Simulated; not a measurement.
## ZrO2, one structure, two calculations

Cell: a measured structure from the Crystallography Open Database (COD) whose atoms were relaxed with PBE, the cell held.

Space group P2_1/c (No. 14); a = 5.0701, b = 5.2095, c = 5.1975 Å, β = 98.44°.

```csv
site,Wyckoff,site symmetry,x,y,z
Zr,4e,1,0.2769,0.0402,0.2106
O5,4e,1,0.0836,0.3614,0.3195
O9,4e,1,0.4451,0.7603,0.4850
```

One atom of each set is listed.

First run. Method: Kohn–Sham DFT, PBE, plane waves and PAW, scalar-relativistic, 420 eV cutoff, Γ-centred 4×4×4 k-points, Fermi–Dirac smearing 0.02 eV.

| site | V_zz (10²¹ V/m²) | η |
| --- | --- | --- |
| Zr | 7.09 | 0.32 |
| O5 | 1.47 | 0.90 |
| O9 | -1.33 | 0.66 |

Second run. The same atoms and settings, except that the functional is r2SCAN and the cutoff is 500 eV.

Problem. Given the first result, estimate the second.

Solution. 

| site | V_zz | η | change of V_zz |
| --- | --- | --- | --- |
| Zr | 7.18 | 0.32 | +0.09 |
| O5 | 1.47 | 0.96 | 0.00 |
| O9 | -1.40 | 0.62 | -0.07 |

The largest change of V_zz is on Zr, from 7.09 to 7.18. In per cent, |V_zz| changes by +1 on Zr, 0 to +5 on O (all sites that start above 0.5).

Without spin–orbit coupling (the program notes it for Zr) the gradients can shift by some per cent, and by up to a factor of two, as the program warns.
For the first run: At this cell the PBE pressure is 10 GPa, so with PBE the cell would grow if it were relaxed.
For the second run: At this cell the r2SCAN pressure is 6 GPa, so with r2SCAN the cell would grow if it were relaxed.

Run times: of two timed runs behind this (inputs of 12 atoms), the shorter needed 50 s of wall time and the longer 56 s, on one thread of Arm Neoverse V1. Launch command: `dft run input.yaml --threads 1 --pin off --max-ram 2560MiB --backend cpu --events-out ev --progress --plain --runs-dir out`. The hosts were shared, and the program was a development build.
